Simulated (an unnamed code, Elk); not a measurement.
# SiOs (Pm-3m): two all-electron programs compared

```
CELL_PARAMETERS angstrom
2.93779 0.00000 0.00000
0.00000 2.93779 0.00000
0.00000 0.00000 2.93779
ATOMIC_POSITIONS crystal
Si 0.50000 0.50000 0.50000
Os 0.00000 0.00000 0.00000
```

Cell and positions are as listed in the database, not relaxed. Both programs use PBEsol, scalar-relativistic bands, a 10×10×10 mesh for the density and a 16×16×16 mesh for the levels. Elk 11.2.3 with local patches: APW+lo, RKmax 7.5, extra and conduction local orbitals on the fine mesh. The unnamed code: LAPW with a basis error target of 1 meV/atom.

Problem. How do the interband spectra along x compare, as means of ε₂ over windows of 3 eV (independent particles; Gaussian lines of σ = 0.15 eV in the unnamed code, Lorentzian lines of half width 0.14 eV in Elk)?

Solution. 

```json
{"window (eV)": "3 to 6", "Elk": "14.66", "unnamed code": "15.32", "unnamed code/Elk": "1.04"}
{"window (eV)": "6 to 9", "Elk": "12.21", "unnamed code": "12.66", "unnamed code/Elk": "1.04"}
{"window (eV)": "9 to 12", "Elk": "7.12", "unnamed code": "7.03", "unnamed code/Elk": "0.99"}
{"window (eV)": "12 to 15", "Elk": "2.22", "unnamed code": "2.11", "unnamed code/Elk": "0.95"}
{"window (eV)": "15 to 18", "Elk": "1.00", "unnamed code": "0.95", "unnamed code/Elk": "0.94"}
{"window (eV)": "18 to 21", "Elk": "0.67", "unnamed code": "0.65", "unnamed code/Elk": "0.96"}
{"window (eV)": "21 to 24", "Elk": "0.55", "unnamed code": "0.54", "unnamed code/Elk": "0.98"}
```

Lorentzian tails move some weight between windows, most of all next to a gap or a strong peak.

Limits of these numbers: no spin-orbit coupling on heavy atoms; these sums move with the mesh, by several per cent and more for small sheets; Fermi surface not resolved by the mesh.

Wall-clock times with 2 atoms in the input: PBEsol band structure in the unnamed code, 52 s, on one thread of Intel Xeon 6975P-C (Granite Rapids). The hosts were shared with other jobs. The unnamed code was a development build.
